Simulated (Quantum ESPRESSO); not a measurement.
# Yb (Fm-3m) in Quantum ESPRESSO: notebook, part 2 of 2

Quantum ESPRESSO 7.5. Earlier steps stand in the parts before.

**3. Single point, LDA+U, collinear spin, ferromagnetic start, 38.80 Å³/atom**

Contents of pw.in:

```
&CONTROL
  calculation = 'scf'
  prefix = 'pwscf'
  outdir = './tmp'
  pseudo_dir = './pseudo'
  tprnfor = .true.
  tstress = .true.
  disk_io = 'nowf'
/
&SYSTEM
  ibrav = 0
  nat = 1
  ntyp = 1
  ecutwfc = 50
  ecutrho = 300
  nbnd = 22
  occupations = 'smearing'
  smearing = 'mv'
  degauss = 0.00367493
  nspin = 2
  starting_magnetization(1) = 0.0417
  tot_magnetization = 0
/
&ELECTRONS
  conv_thr = 2d-10
  electron_maxstep = 120
  mixing_beta = 0.3
/
ATOMIC_SPECIES
Yb   173.0540 Yb.LDA_PW-JTH.UPF
CELL_PARAMETERS angstrom
   0.0000000000    2.6871026548    2.6871026548
   2.6871026548    0.0000000000    2.6871026548
   2.6871026548    2.6871026548    0.0000000000
ATOMIC_POSITIONS crystal
Yb     0.0000000000    0.0000000000    0.0000000000
K_POINTS automatic
3 3 3 0 0 0
HUBBARD {atomic}
U Yb-4f 8.0
```

Potentials or basis: JTH 2.0 LDA.

On the command line:

```
> OMP_NUM_THREADS=1 pw.x -in pw.in > pw.out
```

The run converged. Its results:

- Free energy: -13523.3802 eV
- Pressure: -1.5 GPa
- Net moment: 0.00 μB per cell
- Absolute moment: 0.00 μB per cell
- Valence electrons inside the program's atomic spheres: Yb 22.93

Caveat: the k mesh is coarse (spacing up to 0.68 Å⁻¹), so the values aren't converged; the total moment is fixed, so each spin has its own Fermi level.

**4. Single point, LDA+U, collinear spin, ferromagnetic start, 39.63 Å³/atom**

Edit pw.in of step 3 so:

```diff
@@ -31,5 +31,5 @@
 CELL_PARAMETERS angstrom
-   0.0000000000    2.6871026548    2.6871026548
-   2.6871026548    0.0000000000    2.6871026548
-   2.6871026548    2.6871026548    0.0000000000
+   0.0000000000    2.7060265364    2.7060265364
+   2.7060265364    0.0000000000    2.7060265364
+   2.7060265364    2.7060265364    0.0000000000
 ATOMIC_POSITIONS crystal
```

On the command line:

```
> OMP_NUM_THREADS=1 pw.x -in pw.in > pw.out
```

Results (log left out):

```yaml
Free_energy: -13523.3770 eV
Pressure: -1.8 GPa
Net_moment: 0.00 μB per cell
Absolute_moment: 0.00 μB per cell
Valence_electrons_inside_the_program's_atomic_spheres: Yb 22.94
```

Caveat: the k mesh is coarse (spacing up to 0.67 Å⁻¹), so the values aren't converged; the total moment is fixed, so each spin has its own Fermi level.

**5. Single point, LDA+U, collinear spin, ferromagnetic start, 40.46 Å³/atom**

Edit pw.in of step 4 so:

```diff
@@ -31,5 +31,5 @@
 CELL_PARAMETERS angstrom
-   0.0000000000    2.7060265364    2.7060265364
-   2.7060265364    0.0000000000    2.7060265364
-   2.7060265364    2.7060265364    0.0000000000
+   0.0000000000    2.7246893782    2.7246893782
+   2.7246893782    0.0000000000    2.7246893782
+   2.7246893782    2.7246893782    0.0000000000
 ATOMIC_POSITIONS crystal
```

On the command line:

```
> OMP_NUM_THREADS=1 pw.x -in pw.in > pw.out
```

The run converged. Its results:

```
Free energy                                           : -13523.3707 eV
Pressure                                              : -2.1 GPa
Net moment                                            : 0.00 μB per cell
Absolute moment                                       : 0.00 μB per cell
Valence electrons inside the program's atomic spheres : Yb 22.95
```

Caveat: the k mesh is coarse (spacing up to 0.67 Å⁻¹), so the values aren't converged; the total moment is fixed, so each spin has its own Fermi level.

**6. Single point, LDA+U, collinear spin, ferromagnetic start, 41.28 Å³/atom**

Edit pw.in of step 5 so:

```diff
@@ -31,5 +31,5 @@
 CELL_PARAMETERS angstrom
-   0.0000000000    2.7246893782    2.7246893782
-   2.7246893782    0.0000000000    2.7246893782
-   2.7246893782    2.7246893782    0.0000000000
+   0.0000000000    2.7431000000    2.7431000000
+   2.7431000000    0.0000000000    2.7431000000
+   2.7431000000    2.7431000000    0.0000000000
 ATOMIC_POSITIONS crystal
```

Potentials or basis: JTH 2.0 LDA.

On the command line:

```
> OMP_NUM_THREADS=1 pw.x -in pw.in > pw.out
```

The run converged. Its results:

- Free energy: -13523.3633 eV
- Pressure: -2.3 GPa
- Net moment: 0.00 μB per cell
- Absolute moment: 0.00 μB per cell
- Valence electrons inside the program's atomic spheres: Yb 22.96

Caveat: the k mesh is coarse (spacing up to 0.66 Å⁻¹), so the values aren't converged; the total moment is fixed, so each spin has its own Fermi level.

**7. Single point, LDA+U, collinear spin, ferromagnetic start, 42.11 Å³/atom**

Edit pw.in of step 6 so:

```diff
@@ -31,5 +31,5 @@
 CELL_PARAMETERS angstrom
-   0.0000000000    2.7431000000    2.7431000000
-   2.7431000000    0.0000000000    2.7431000000
-   2.7431000000    2.7431000000    0.0000000000
+   0.0000000000    2.7612667546    2.7612667546
+   2.7612667546    0.0000000000    2.7612667546
+   2.7612667546    2.7612667546    0.0000000000
 ATOMIC_POSITIONS crystal
```

On the command line:

```
> OMP_NUM_THREADS=1 pw.x -in pw.in > pw.out
```

Results (log left out):

```yaml
Free_energy: -13523.3539 eV
Pressure: -2.6 GPa
Net_moment: 0.00 μB per cell
Absolute_moment: 0.00 μB per cell
Valence_electrons_inside_the_program's_atomic_spheres: Yb 22.97
```

Caveat: the k mesh is coarse (spacing up to 0.66 Å⁻¹), so the values aren't converged; the total moment is fixed, so each spin has its own Fermi level.

**8. Single point, LDA+U, collinear spin, ferromagnetic start, 42.93 Å³/atom**

Edit pw.in of step 7 so:

```diff
@@ -31,5 +31,5 @@
 CELL_PARAMETERS angstrom
-   0.0000000000    2.7612667546    2.7612667546
-   2.7612667546    0.0000000000    2.7612667546
-   2.7612667546    2.7612667546    0.0000000000
+   0.0000000000    2.7791975606    2.7791975606
+   2.7791975606    0.0000000000    2.7791975606
+   2.7791975606    2.7791975606    0.0000000000
 ATOMIC_POSITIONS crystal
```

On the command line:

```
> OMP_NUM_THREADS=1 pw.x -in pw.in > pw.out
```

It converged, with:

```
Free energy                                           : -13523.3437 eV
Pressure                                              : -2.8 GPa
Net moment                                            : 0.00 μB per cell
Absolute moment                                       : 0.00 μB per cell
Valence electrons inside the program's atomic spheres : Yb 22.97
```

Caveat: the k mesh is coarse (spacing up to 0.65 Å⁻¹), so the values aren't converged; the total moment is fixed, so each spin has its own Fermi level.

**9. Single point, LDA+U, collinear spin, ferromagnetic start, 43.76 Å³/atom**

Edit pw.in of step 8 so:

```diff
@@ -31,5 +31,5 @@
 CELL_PARAMETERS angstrom
-   0.0000000000    2.7791975606    2.7791975606
-   2.7791975606    0.0000000000    2.7791975606
-   2.7791975606    2.7791975606    0.0000000000
+   0.0000000000    2.7968999332    2.7968999332
+   2.7968999332    0.0000000000    2.7968999332
+   2.7968999332    2.7968999332    0.0000000000
 ATOMIC_POSITIONS crystal
```

Potentials or basis: JTH 2.0 LDA.

On the command line:

```
> OMP_NUM_THREADS=1 pw.x -in pw.in > pw.out
```

It converged, with:

```yaml
Free_energy: -13523.3326 eV
Pressure: -3.0 GPa
Net_moment: 0.00 μB per cell
Absolute_moment: 0.00 μB per cell
Valence_electrons_inside_the_program's_atomic_spheres: Yb 22.98
```

Caveat: the k mesh is coarse (spacing up to 0.65 Å⁻¹), so the values aren't converged; the total moment is fixed, so each spin has its own Fermi level.

**10. Equation of state, LDA+U, collinear spin, ferromagnetic start**

This step only gathers the single runs of the series.

What came out:

```yaml
Equilibrium_volume: "38.27 Å³/atom (rough: see the caveat)"
Bulk_modulus: 31 GPa (rough)
```

Energy against volume, from the lowest point:
| volume (Å³/atom) | energy (meV/atom) |
| --- | --- |
| 38.805 | 0.00 |
| 39.630 | 3.22 |
| 40.456 | 9.52 |
| 41.281 | 16.90 |
| 42.107 | 26.28 |
| 42.933 | 36.45 |
| 43.758 | 47.62 |

Caveat: the k mesh is coarse (spacing up to 0.66 Å⁻¹), so the values aren't converged; the fit is doubtful: noisy points or a state that changes with volume; the minimum lies near or beyond the end of the volumes run; the total moment is fixed, so each spin has its own Fermi level. The state reached can hang on the start; a lower one may exist.
